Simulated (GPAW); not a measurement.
A run of GPAW 26.7.0 is set up as follows.

File run.py:

```python
from ase import Atoms
from ase.dft.bandgap import bandgap
from ase.io import write
from ase.units import GPa
from gpaw import GPAW, PW

atoms = Atoms(['As', 'As', 'Ga', 'Ga'],
              cell=[[3.9935904432, 0.0, 0.0],
                    [-1.9967952216, 3.4585507761, 0.0],
                    [0.0, 0.0, 6.58610919]],
              scaled_positions=[[0.6666666667, 0.3333333333, 0.8740159],
                                [0.3333333333, 0.6666666667, 0.3740159],
                                [0.6666666667, 0.3333333333, 0.4999841],
                                [0.3333333333, 0.6666666667, 0.9999841]],
              pbc=True)

calc = GPAW(mode=PW(450),
            xc='LDA',
            kpts={'size': (6, 6, 4), 'gamma': True},
            occupations={'name': 'fermi-dirac', 'width': 0.05},
            nbands=18,
            maxiter=120,
            txt='gpaw.txt')
atoms.calc = calc
energy = atoms.get_potential_energy()
forces = atoms.get_forces()
stress = atoms.get_stress()
calc.write('gs.gpw')
write('result.traj', atoms)
print(f'Energy: {energy:.6f} eV')
print('Forces (eV/A):')
print(forces.round(4))
print('Stress (GPa):', (stress / GPa).round(3))
print('Fermi level:', round(calc.get_fermi_level(), 4), 'eV')
print(f'Gap: {bandgap(calc)[0]:.4f} eV, direct: {bandgap(calc, direct=True)[0]:.4f} eV')
```

Potentials or basis: the program's PAW data sets (release 1.2.1) made for this functional, pw.

The run is started by

```bash
$ OMP_NUM_THREADS=1 python run.py
```

Question: Estimate the pressure.

Answer: -1.4 GPa.

Question: What does it give for the band gap on the k mesh?

Answer: 0.31 eV, direct.

Question: Predict the largest force.

Answer: 0.009 eV/Å.

Forces in eV/Å, atoms in the order of the input:
```
As   0.000  0.000 -0.005
As   0.000  0.000 -0.009
Ga   0.000  0.000  0.006
Ga   0.000  0.000  0.008
```

Caveat: the cutoff is short for stress and forces, so pressures can be off by a GPa or more. A k mesh can miss the band edges.

Time and hardware: a run of the LDA single point behind this (4 atoms in its input) took 14 s of wall time on one thread of Arm Neoverse V1. The host was shared with other jobs, which can slow a run.
